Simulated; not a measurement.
VO: strain energy, fitted

VO, Fm-3m, a = 4.453 Å. The structure is a Materials Project entry; whether it is the stable form wasn't checked. The program: PBE+U, PAW, 420 eV, Γ-centred 8×8×6 mesh on 4 atoms, Gaussian smearing 0.02 eV; U_eff V 3.25 eV; collinear spin, largest moment 2.3 μB. Series: uniaxial strain along c, with a, b and atoms relaxed; x is the strain in per cent. The axes a, b, c are those of the computed cell (3.149, 3.149, 4.453 Å), along [1 1 0], [-1 1 0], [0 0 1] of the cell named above. y is the free energy over the unstrained cell, V0 = 11.039 Å³/atom.

```tsv
x (%)	y (meV/atom)
-3.0	11.20
-2.0	?
-1.0	1.18
0.0	0.00
1.0	1.03
2.0	3.98
3.0	8.59
```

Task: Fit y = c2 x² + c3 x³ to the other rows, turn c2 into a modulus, and predict the missing energy.

Result: Least squares on the rows shown. y = 1.099 x² − 0.04852 x³. In eV per unit strain² c2 is 10.99; this is Young's modulus along the axis (E = ½ Y V0 ε²): 2 × 10.99 × 160.2 / (11.039) = 319 GPa. At x = -2.0 the fit asked for gives 4.78 meV/atom. The run gave 4.80 meV/atom, so the fit is 0.02 meV/atom too low, within the rms miss on the fitted rows (0.02 meV/atom).

The state reached may not be the lowest one. The program reads another magnetic order as possibly lower. Moments started parallel, and an antiferromagnetic order may lie lower.

Time and hardware: 14 of the runs behind this (inputs of 4 atoms) took 15 to 67 s of wall time each (median 20 s), on one thread (processor not recorded). Among them: PBE+U single point, 15 s; PBE+U cell relaxation (6 runs), 38 to 67 s each. Each time covers all that its run computed. The program was a development build.
